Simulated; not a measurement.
# Cu2O (Cuprite): equation of state with revPBE+D4

**The experiment to reproduce.**

From “Phonons, Nature of Bonding and Their Relation to Anomalous Thermal Expansion Behavior of M2O (M=Au, Ag, Cu)”, 2013, arxiv:1311.4701, for a bulk crystal of Cu2O: bulk modulus 112 GPa.

Crystal: Cu2O (Cuprite).

```
Cu O
1.0
     4.26000    0.00000    0.00000
     0.00000    4.26000    0.00000
     0.00000    0.00000    4.26000
Cu O
4 2
Direct
  0.75000 0.25000 0.75000
  0.75000 0.75000 0.25000
  0.25000 0.75000 0.75000
  0.25000 0.25000 0.25000
  0.50000 0.50000 0.50000
  0.00000 0.00000 0.00000
```

```
Program             : unnamed code
Task                : equation of state
Functional          : revPBE
Dispersion          : D4
Potentials or basis : built-in PAW
Cutoff              : 420 eV
Density cutoff      : 1680 eV
k mesh              : 6 × 6 × 6
Occupations         : fermi-dirac, width 0.05 eV
Spin                : no spin polarisation
```

```json
{"Equilibrium volume": "12.79 Å³/atom", "Bulk modulus": "121 GPa", "Pressure derivative of the bulk modulus": "4.8"}
```

Energy against volume, from the lowest point:
| volume (Å³/atom) | energy (meV/atom) |
| --- | --- |
| 12.112 | 14.82 |
| 12.369 | 5.31 |
| 12.627 | 0.55 |
| 12.885 | 0.00 |
| 13.142 | 3.26 |
| 13.400 | 9.84 |
| 13.658 | 19.37 |

All runs of the series together: 18 s on 2 threads of AMD EPYC 7B13 (Zen 3), on a shared host.

Against the measured bulk modulus of Cu2O, 112 GPa (quoted in “Phonons, Nature of Bonding and Their Relation to Anomalous Thermal Expansion Behavior of M2O (M=Au, Ag, Cu)”, 2013, arxiv:1311.4701), the calculated 121 GPa is off by +8.1 %. The fit is for a static lattice scaled at fixed shape and fixed fractional positions.

Caveat: the potentials were made for another functional, which shifts forces and pressure; the run has no spin polarisation.
